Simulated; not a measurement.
## Structures of CsI: which is lowest?

Plane-wave DFT with scalar-relativistic PAW potentials, cutoff 420 eV, Γ-centred meshes chosen by cell and gap, Gaussian smearing with energies taken to zero width. Every cell was relaxed (cell and atoms) in a run of its own, within the symmetry of its start. Functional: LDA.

Relaxed structures (starts from databases or built by putting these elements on another compound's sites):
A. Pm-3m, 2 atoms in the computed cell, a = 4.402 Å; sites (symmetry × multiplicity) Cs m-3m × 1, I m-3m × 1; start: database
B. Fm-3m, 2 atoms in the computed cell, a = 7.459 Å; sites (symmetry × multiplicity) Cs m-3m × 4, I m-3m × 4; start: database

Problem. Rank them by energy. Could pressure change the order?

Solution.
| structure | group | E − E(lowest) (meV/atom) | V (Å³/atom) | gap on mesh (eV) |
| --- | --- | --- | --- | --- |
| A | Pm-3m | 0.0 | 42.64 | 3.80 |
| B | Fm-3m | 37 | 51.88 | 3.83 |

A is lowest, 37 meV/atom under B. The lowest is also the densest of these, so pressure wouldn't bring one of the others in at first order. Other structures may lie lower than all of these, and vibrations aren't counted.

Spin-orbit coupling is left out, which matters for the bands of heavy elements.

Time and hardware: of two timed runs behind this (LDA cell relaxation; inputs of 2 atoms), the shorter needed 5.4 s of wall time and the longer 6.8 s, on one thread of Intel Xeon Platinum 8259CL (Skylake/Cascade Lake), where recorded. Some hosts were shared, so the times are rough. The program was a development build.
